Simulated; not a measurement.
Straining HfB

Method: DFT PBEsol, scalar-relativistic, plane waves, PAW. (420 eV cutoff, 16×16×12 k-mesh, Gaussian smearing of 0.10 eV, no spin polarisation)

Reference structure (relaxed):

```xyz
4
Lattice="2.3939 2.3939 0.0000 -2.3939 2.3939 0.0000 0.0000 0.0000 4.7879" Properties=species:S:1:pos:R:3 pbc="T T T"
Hf    0.0000    2.3939    0.0000
Hf    0.0000    0.0000    2.3939
B     0.0000    0.0000    0.0000
B     0.0000    2.3939    2.3939
```

Deformation: shear that moves c along a by the strain times its height over the a-b plane, the cell held and the atoms relaxed, all within the symmetry that the strain leaves. Energies are extrapolated to zero smearing.

Spin–orbit coupling is left out, which can shift energies with elements as heavy as these.

| strain (%) | ΔE (meV/atom) | a (Å) | b (Å) | c (Å) |
| --- | --- | --- | --- | --- |
| +0.0 | 0.0 | 3.386 | 3.386 | 4.788 |
| +1.5 | 0.6 | 3.386 | 3.386 | 4.788 |
| +3.0 | 2.4 | 3.386 | 3.386 | 4.790 |
| +4.5 | 5.4 | 3.386 | 3.386 | 4.793 |
| +6.0 | 9.5 | 3.386 | 3.386 | 4.797 |
| +9.0 | 20.8 | 3.386 | 3.386 | 4.807 |

What stiffness (1/V) d²E/dε² at zero strain does a cubic fit over all points give?

A cubic fit gives (1/V) d²E/dε² = 67 GPa at zero strain (the shear constant for this plane and direction).

Cost: 6 of the runs behind this (PBEsol single point; inputs of 4 atoms) took 47 s to 3 min of wall time each (median 2.2 min), on one thread of Arm Neoverse N1. Launch command: `dft run input.yaml --threads 1 --pin off --max-ram 2560MiB --backend cpu --events-out ev --progress --plain --runs-dir out`. The hosts were shared with other jobs. The program was a development build.
